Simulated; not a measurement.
## RbCl: the effect of functional

The system is RbCl.

```
CELL_PARAMETERS angstrom
0.00000 3.22975 3.22975
3.22975 0.00000 3.22975
3.22975 3.22975 0.00000
ATOMIC_POSITIONS crystal
Rb 0.00000 0.00000 0.00000
Cl 0.50000 0.50000 0.50000
```

The cell isn't the ideal one: volume scaled by 0.96.

Alike in all runs:

```yaml
Program: an electronic-structure code
Task: single point
Potentials_or_basis: all-electron LAPW, scalar-relativistic
Basis_error_allowed: 0.001 eV/atom
k_mesh: 7 × 7 × 7
Occupations: fermi-dirac, width 0.05 eV
Spin: no spin polarisation
```

```csv
functional,cutoff,gap on the mesh (eV),pressure (GPa)
LDA,133 eV (chosen from the basis error),4.72,-0.8
PBEsol,133 eV (chosen from the basis error),?,?
r2SCAN,134 eV (chosen from the basis error),5.79,1.4
```

Problem. What does the run with functional PBEsol give?

Solution. gap on the mesh 5.01 eV; pressure 0.7 GPa.

Caveats: an odd mesh through Γ misses points on the zone boundary, where band edges often lie (some runs).

Wall time of the runs with 2 atoms in the input: LDA single point, 3.9 s; PBEsol single point, 4.3 s; r2SCAN single point, 5.8 s. They ran on one thread of Arm Neoverse V1. This isn't a like-for-like benchmark. The hosts were shared, so the times are rough. The program was a development build.
